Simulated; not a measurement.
**ZnAg: enthalpy under pressure, worked through**

Computed with DFT PBE, scalar-relativistic, plane waves, PAW. Settings: 420 eV cutoff, 14×14×14 k-mesh, Gaussian smearing of 0.10 eV, no spin polarisation.

Reference structure (relaxed):

```
CELL_PARAMETERS angstrom
3.18215 0.00000 0.00000
0.00000 3.18215 0.00000
0.00000 0.00000 3.18215
ATOMIC_POSITIONS crystal
Zn 0.50000 0.50000 0.50000
Ag 0.00000 0.00000 0.00000
```

Cell and atoms were relaxed at each target pressure within the start's symmetry (Pm-3m), at zero temperature; other phases can be more stable under pressure. H = E + PV with P the target; E is the free energy at the smearing used, whose derivative the pressure is, per atom and counted from zero pressure.

```csv
P (GPa),V (Å³/atom),E − E0 (meV),H − H0 (meV)
0,16.111,0.0,0.0
1,15.954,0.5,100.0
4,15.504,7.2,394.3
12,14.598,50.9,1144.3
25,13.598,163.7,2285.4
50,12.374,441.9,4303.6
90,11.188,947.6,7232.4
```

Problem. Thermodynamics gives dH/dP = V along a relaxed path. Integrate V over P by the trapezoid rule and compare with the computed enthalpies.

Solution. With 1 eV/Å³ = 160.22 GPa, each step adds the mean volume times ΔP / 160.22:
```tsv
P (GPa)	∫V dP (meV)	H − H0 (meV)	difference (meV)
1	100.1	100.0	0.0
4	394.6	394.3	0.3
12	1146.1	1144.3	1.8
25	2290.0	2285.4	4.6
50	4316.3	4303.6	12.7
90	7257.6	7232.4	25.2
```

V(P) curves upward, so the trapezoid rule runs high; integrating a smooth curve through the same points puts that excess at about 24.4 meV at 90 GPa, against the 25.2 meV found.

Problem. At 90 GPa, how much of the enthalpy change is stored energy and how much is the PV term?

Solution. E rises by 948 meV/atom and PV is 90 × 11.188 / 160.22 = 6285 meV/atom, so PV makes 87 % of ΔH. So between rival structures at high pressure a small difference in volume can outweigh the difference in energy: 1 % of this volume is worth 62.8 meV/atom at this pressure.

Problem. What bulk modulus do the lowest pressures give?

Solution. From the pressures that the runs reached, -1.03 GPa (16.297 Å³) and 0.93 GPa (15.954 Å³), B = −ΔP/Δln V = 1.96 / 0.0213 = 92 GPa, a mean over that range.

Timing: 8 of the runs behind this (inputs of 2 atoms) took 10 to 35 s of wall time each (median 17 s), on one thread (processor not recorded). Among them: PBE cell relaxation, 35 s. The program was a development build.
